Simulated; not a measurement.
Clean, relaxed (001) surface of Ta$_{2}$C, space group P-3m1 (No. 164) (top face towards +c; atoms held fixed, by place in the list: 1, 2, 3, 4, 5, 6, 7, 8, 9, 10, 11, 12):

```xyz
24
Lattice="6.2203 0.0000 0.0000 -3.1102 5.3870 0.0000 0.0000 0.0000 24.4487" Properties=species:S:1:pos:R:3 pbc="T T T"
Ta    1.5551    0.8978    8.5000
Ta    0.0000    3.5913    8.5000
Ta    4.6652    0.8978    8.5000
Ta    3.1102    3.5913    8.5000
C     0.0000    0.0000    9.7532
C    -1.5551    2.6935    9.7532
C     3.1102    0.0000    9.7532
C     1.5551    2.6935    9.7532
Ta    0.0000    1.7957   11.0064
Ta   -1.5551    4.4891   11.0064
Ta    3.1102    1.7957   11.0064
Ta    1.5551    4.4891   11.0064
Ta    1.5551    0.8978   13.4845
Ta    0.0000    3.5913   13.4845
Ta    4.6652    0.8978   13.4845
Ta    3.1102    3.5913   13.4845
C     0.0000    0.0000   14.7285
C    -1.5551    2.6935   14.7285
C     3.1102    0.0000   14.7285
C     1.5551    2.6935   14.7285
Ta    0.0000    1.7957   15.9342
Ta   -1.5551    4.4891   15.9342
Ta    3.1102    1.7957   15.9342
Ta    1.5551    4.4891   15.9342
```

Method: DFT r2SCAN, scalar-relativistic, plane waves, PAW. Settings: cutoff 500 eV, Γ-centred mesh 6×6×1 on the computed 24-atom cell, Gaussian smearing of 0.10 eV; no spin polarisation. A dipole correction removes the field between periodic images along c.

Cl (atom) is adsorbed on the top face, one adsorbate per 33.5 Å², and relaxed from 2 starting sites (fractions of a and b). E_ads counts from the clean slab and the free adsorbate (spin-polarised where it has unpaired electrons); negative means bound. Heights count from the highest slab atom after relaxation. Δφ is the top face's. Δp counts per cell along +c. Bonded neighbours lie within 1.25 times the sum of covalent radii (1.35 for H) and, on that scale, within 12 % of the closest. With the adsorbate the cell is lengthened along c to keep the vacuum.

| start | ends at | E_ads (eV) | height (Å) | shortest contact | Δφ (eV) | Δp (e·Å) |
| --- | --- | --- | --- | --- | --- | --- |
| top (Ta) at (0.17, 0.33) | (0.17, 0.33), 1 bonded neighbour (Ta) | -3.91 | 2.32 | Cl–Ta 2.32 Å | +0.07 | -0.008 |
| hollow (Ta-Ta-Ta) at (0.33, 0.67) | (0.33, 0.67), 3 bonded neighbours (Ta) | -4.91 | 1.80 | Cl–Ta 2.59 Å | -0.60 | +0.110 |

Among the sites tried, the lowest end comes from the hollow (Ta-Ta-Ta) at (0.33, 0.67) start; other sites may lie lower.

Each end is the local minimum or symmetric point that its start leads to. The slab is only 7.4 Å thick, so the energies aren't converged with thickness.

Spin polarisation was left out, and a magnetic state may lie lower.

Cost: 3 runs of about 100 core-minutes in all, on AMD EPYC 7R43 (Zen 3) (shared hosts).